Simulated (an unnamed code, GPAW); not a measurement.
CaH₂O₂: GLLB-SC, run from Python

These are simulated results from GPAW 26.7.0, not measurements. The cell began as a database structure and was relaxed with r2SCAN+rVV10 in plane waves (unnamed code). It may be hypothetical. All runs are without spin polarisation.

It is trigonal, P-3m1 (No. 164); a = 3.568 Å, c = 4.763 Å in the conventional setting, 10.50 Å³ an atom. Around Ca lie 6 O at 2.36 Å; around H lie 1 O at 0.96 Å; around O lie 1 H at 0.96 Å and 3 Ca at 2.36 Å.

GLLB-SC is a model potential. Its fundamental gap is the Kohn-Sham gap plus a derivative discontinuity, which the script evaluates at the band edges among the listed k points. Its total energy isn't variational and serves nothing here.

run.py reads:

```python
import json
from ase import Atoms
from gpaw import GPAW, PW, FermiDirac

atoms = Atoms(['Ca', 'H', 'H', 'O', 'O'],
              cell=[[3.08336401, -1.78381237, 0.19811877], [3.08336401, 1.78381237, 0.19811877], [-0.30662, 0.0, 4.7530652]],
              scaled_positions=[[0.9107814, 0.0892186, 0.0], [0.244068982, 0.422506182, 0.557473128], [0.577493818, 0.755931018, 0.442526872], [0.244051814, 0.422489014, 0.759772499], [0.577510986, 0.755948186, 0.240227501]],
              pbc=True)
calc = GPAW(mode=PW(400), xc='GLLBSC', kpts={'size': (6, 6, 4), 'gamma': True},
            occupations=FermiDirac(0.02), maxiter=100, legacy_gpaw=True, txt='gpaw.txt')
atoms.calc = calc
res = {'energy': atoms.get_potential_energy(force_consistent=True)}
res['electrons'] = calc.get_number_of_electrons()
res['k'] = calc.get_ibz_k_points().tolist()
res['levels'] = [calc.get_eigenvalues(kpt=i).tolist() for i in range(len(res['k']))]
points = [[0.0, 0.0, 0.0], [-0.33333, 0.33333, 0.0], [-0.66667, -0.33333, 0.0], [-0.5, -0.5, 0.0], [-0.5, -0.5, 0.5], [-0.666698, -0.333302, 0.5], [-0.333302, 0.333302, 0.5], [0.0, 0.0, 0.5], [-0.5, 0.0, 0.5]]
bands = calc.fixed_density(kpts=points, symmetry='off', nbands=round(res['electrons']) // 2 + 6, convergence={'bands': -2}, txt='bands.txt')
res['points'] = [bands.get_eigenvalues(kpt=i).tolist() for i in range(len(points))]
homo, lumo = bands.get_homo_lumo()
potential = calc.hamiltonian.xc.response.calculate_discontinuity_potential(homo, lumo)
res['discontinuity'] = bands.hamiltonian.xc.response.calculate_discontinuity(potential)
json.dump(res, open('results.json', 'w'))
print('free energy (eV):', round(res['energy'], 5))
```

Command: `python run.py`.

The log gpaw.txt, trimmed of paths, versions and times, then the last line on the terminal. An iter line gives the energy in eV and the logarithms of the changes of orbitals (plane waves alone) and density (c: converged):

```
___ ___ ___ _ _ _
 |   |   |_  | | | |

 | | | | | . | | | |

 |__ |  _|___|_____|  26.7.0
 |___|_|

Input parameters:
  kpts: {gamma: True,
         size: (6, 6, 4)}
  maxiter: 100
  mode: {ecut: 400.0,
         name: pw}
  occupations: {fixmagmom: False,
                name: fermi-dirac,
                width: 0.02}
  xc: GLLBSC

System changes: positions, numbers, cell, pbc, initial_charges, initial_magmoms

Initialize ...

species:
  Ca:
    name:    Calcium
    Z:       20.0
    valence: 10
    core:    10
    charge:  0.0  # [|e|]
    compensation charges:
      type: gauss
      rc: 0.37  # [Å]
      lmax: 2
    cutoffs:
      filter: 2.10  # [Å]
      core: 1.17  # [Å]
    projectors
    | kind |    occ | energy [eV] | rcut [Å] |

    |------|--------|-------------|----------|

    |   3s |  2.000 |     -47.199 |    1.175 |

    |   4s |  2.000 |      -5.401 |    1.175 |

    |   3p |  6.000 |     -27.958 |    1.154 |

    |    p |        |      -0.747 |    1.154 |

    |    d |        |       0.000 |    0.937 |

    Using partial waves for Ca as LCAO basis

  H:
    name:    Hydrogen
    Z:       1.0
    valence: 1
    core:    0
    charge:  0.0  # [|e|]
    compensation charges:
      type: gauss
      rc: 0.15  # [Å]
      lmax: 2
    cutoffs:
      filter: 0.85  # [Å]
      core: 0.53  # [Å]
    projectors
    | kind |    occ | energy [eV] | rcut [Å] |

    |------|--------|-------------|----------|

    |   1s |  1.000 |     -10.450 |    0.476 |

    |    s |        |      16.761 |    0.476 |

    |    p |        |       0.000 |    0.476 |

    Using partial waves for H as LCAO basis

  O:
    name:    Oxygen
    Z:       8.0
    valence: 6
    core:    2
    charge:  0.0  # [|e|]
    compensation charges:
      type: gauss
      rc: 0.21  # [Å]
      lmax: 2
    cutoffs:
      filter: 1.17  # [Å]
      core: 0.83  # [Å]
    projectors
    | kind |    occ | energy [eV] | rcut [Å] |

    |------|--------|-------------|----------|

    |   2s |  2.000 |     -28.986 |    0.688 |

    |   2p |  4.000 |     -13.358 |    0.598 |

    |    s |        |      -1.774 |    0.688 |

    |    p |        |      13.853 |    0.598 |

    |    d |        |       0.000 |    0.619 |

    Using partial waves for O as LCAO basis

Reference energy: -22578.661336  # eV

Spin-paired calculation

Convergence criteria:
 Maximum [total energy] change in last 3 cyles: 0.0005 eV / valence electron
 Maximum integral of absolute [dens]ity change: 0.0001 electrons / valence electron
 Maximum integral of absolute [eigenst]ate change: 4e-08 eV^2 / valence electron
 Maximum number of scf [iter]ations: 100
 (Square brackets indicate name in SCF output, whereas a 'c' in
 the SCF output indicates the quantity has converged.)

Symmetries present (total): 2

  ( 1  0  0)  ( 0 -1  0)
  ( 0  1  0)  (-1  0  0)
  ( 0  0  1)  ( 0  0 -1)

144 k-points: 6 x 6 x 4 Monkhorst-Pack grid + [1/12,1/12,1/8]
47 k-points in the irreducible part of the Brillouin zone
       k-points in crystal coordinates                weights
   0:     0.00000000    0.00000000    0.00000000          1/144
   1:     0.00000000    0.00000000    0.25000000          2/144
   2:     0.00000000    0.00000000    0.50000000          1/144
   3:     0.16666667   -0.16666667    0.00000000          2/144
   4:     0.16666667   -0.16666667    0.25000000          4/144
   5:     0.16666667   -0.16666667    0.50000000          2/144
   6:     0.16666667    0.00000000   -0.25000000          4/144
   7:     0.16666667    0.00000000    0.00000000          4/144
   8:     0.16666667    0.00000000    0.25000000          4/144
   9:     0.16666667    0.00000000    0.50000000          4/144
          ...
  46:     0.50000000    0.50000000    0.50000000          1/144

Wave functions: Plane wave expansion
  Cutoff energy: 400.000 eV
  Number of coefficients (min, max): 940, 968
  Pulay-stress correction: 0.000000 eV/Ang^3 (de/decut=0.000000)
  Using FFTW library
  ScaLapack parameters: grid=1x1, blocksize=None
  Wavefunction extrapolation:
    Improved wavefunction reuse through dual PAW basis

Occupation numbers: Fermi-Dirac:
  width: 0.0200  # eV

Eigensolver
   Davidson(niter=2)

Densities:
  Coarse grid: 18*18*24 grid
  Fine grid: 36*36*48 grid
  Total Charge: 0.000000

Density mixing:
  Method: separate
  Backend: msr1
  Linear mixing parameter: 0.05
  old densities: 10
  Width of damping distribution: 1.1
  Damping of long wavelength oscillations: 20

Hamiltonian:
  XC and Coulomb potentials evaluated on a 36*36*48 grid
  Using the GLLBSC Exchange-Correlation functional
  External potential:
    NoExternalPotential

XC parameters: GLLBSC functional being used consists of
  -----------------------------------------------------------------------
  | Weight | Module     | Description                                   |

  -----------------------------------------------------------------------
  |  1.000 | SCREENING  | GGA_X_PBE_SOL with 2 nearest neighbor stencil |

  |  1.000 | RESPONSE   | eps=0.0500 eV                                 |

  |  1.000 | XC         | GGA_C_PBE_SOL with 2 nearest neighbor stencil |

  -----------------------------------------------------------------------

Total number of cores used: 1

Number of atoms: 5
Number of atomic orbitals: 15
Number of bands in calculation: 15
Number of valence electrons: 24
Bands to converge: occupied

... initialized

Initializing position-dependent things.

Density initialized from atomic densities
Creating initial wave functions:
  15 bands from LCAO basis set
Positions:
   0 Ca     3.083364   -1.465514    0.198119    ( 0.0000,  0.0000,  0.0000)
   1 H      1.884361    0.318298    2.781767    ( 0.0000,  0.0000,  0.0000)
   2 H      3.975747    0.318298    2.367536    ( 0.0000,  0.0000,  0.0000)
   3 O      1.822227    0.318298    3.743302    ( 0.0000,  0.0000,  0.0000)
   4 O      4.037881    0.318298    1.406000    ( 0.0000,  0.0000,  0.0000)

Unit cell:
           periodic     x           y           z      points  spacing
  1. axis:    yes    3.083364   -1.783812    0.198119    18     0.1716
  2. axis:    yes    3.083364    1.783812    0.198119    18     0.1716
  3. axis:    yes   -0.306620    0.000000    4.753065    24     0.1985

  Lengths:   3.567684   3.567684   4.762945
  Angles:   90.012643  90.012643  59.998896

Effective grid spacing dv^(1/3) = 0.1890

iter:   1   -31.213836
iter:   2   -33.190327   -0.82  -0.88
iter:   3   -32.616035   +0.27  -0.87
iter:   4   -26.308147   -0.21  -0.72
iter:   5   -25.721685   -1.08  -1.32
iter:   6   -25.224159   -2.67  -1.80
iter:   7   -25.102396   -2.26  -1.98
iter:   8   -25.133011   -3.07  -2.18
iter:   9   -25.210078   -3.22  -2.33
iter:  10   -25.199154   -4.60  -3.14
iter:  11   -25.193192   -5.59  -3.68
iter:  12   -25.192732c  -6.92  -4.35c
iter:  13   -25.192933c  -7.24  -4.67c
iter:  14   -25.192936c  -8.13c -4.85c

Converged after 14 iterations.

Energy contributions relative to reference atoms: (reference = -22578.661336)

Kinetic:        +20.129780
Potential:      -14.091205
External:        +0.000000
XC:             -30.221292
Entropy (-ST):   -0.000000
Local:           -1.010218
SIC:             +0.000000
--------------------------
Free energy:    -25.192936
Extrapolated:   -25.192936

GLLBSC response reference energy: -1.36446 eV (from HOMO)

Showing only first 2 kpts
 Kpt  Band  Eigenvalues  Occupancy
  0    10     -1.36580    2.00000
  0    11     -1.36461    2.00000
  0    12      4.30171    0.00000
  0    13      8.27591    0.00000

  1    10     -1.48709    2.00000
  1    11     -1.48623    2.00000
  1    12      4.98960    0.00000
  1    13      7.96903    0.00000

Fermi level: 2.31226

Gap: 5.666 eV
Transition (v -> c):
  (s=0, k=0, n=11, [0.00, 0.00, 0.00]) -> (s=0, k=0, n=12, [0.00, 0.00, 0.00])
No difference between direct/indirect transitions

free energy (eV): -25.19294
```

The gap in the log is over the mesh alone; results.json adds the listed points. GLLB-SC gives a gap of 8.11 eV (5.666 eV Kohn-Sham over the listed points plus 2.446 eV discontinuity). On the same cell, plane-wave PBE (unnamed code, 12×12×6 k points and the special points) gives a gap of 4.40 eV and r2SCAN a gap of 5.00 eV; on shared hosts these took about 6.5 and 14 core-seconds on the 5-atom cell. Semilocal gaps usually lie below measured ones.
